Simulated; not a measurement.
## Pressure coefficients of MgSe

```
Mg Se
1.0
     0.00000    2.73372    2.73372
     2.73372    0.00000    2.73372
     2.73372    2.73372    0.00000
Mg Se
1 1
Direct
  0.00000 0.00000 0.00000
  0.50000 0.50000 0.50000
```

The cell is the one relaxed in the Materials Project (mp-10760), not relaxed further here; entries there can be hypothetical.

Level of theory: DFT, r2SCAN, all-electron LAPW, scalar-relativistic.

Numerical set-up: a Γ-centred 10×10×10 k mesh, Fermi–Dirac smearing of 0.01 eV, basis error target 1 meV/atom, no spin polarisation.

The cell is scaled evenly with fractional coordinates held. Semilocal gaps are too small, but their slopes carry over better.

| V/V(cell) | P (GPa) | gap on the k mesh (eV) |
| --- | --- | --- |
| 0.9700 | 2.32 | 2.536 |
| 1.0000 | 0.15 | 2.483 |
| 1.0300 | -1.71 | 2.431 |
| 1.0600 | -3.31 | 2.379 |

Problem. From the rows at 0.9700 and 1.0300, what is the bulk modulus at the cell's volume?

Solution. B = −ΔP/Δln V = −[(-1.71) − (2.32)]/0.06002 = 67.1 GPa.

Problem. What are the gap's volume deformation potential and pressure coefficient?

Solution. dEg/dln V = (2.431 − 2.536)/0.06002 = -1.75 eV, and dEg/dP = −(dEg/dln V)/B = 26 meV/GPa: pressure widens the gap.

Problem. Predict the row at V/V(cell) = 0.9405. How far is a linear estimate of P off?

Solution. P = 4.80 GPa, gap 2.588 eV. The linear estimate P(cell) − B ln(V/V(cell)) = 4.27 GPa misses by 0.53 GPa, since the modulus grows under compression.

Timing: 5 timed runs behind this (inputs of 2 atoms) took 7.8 to 12 s of wall time each (median 8.5 s), on one thread (processor not recorded). The program was a development build.
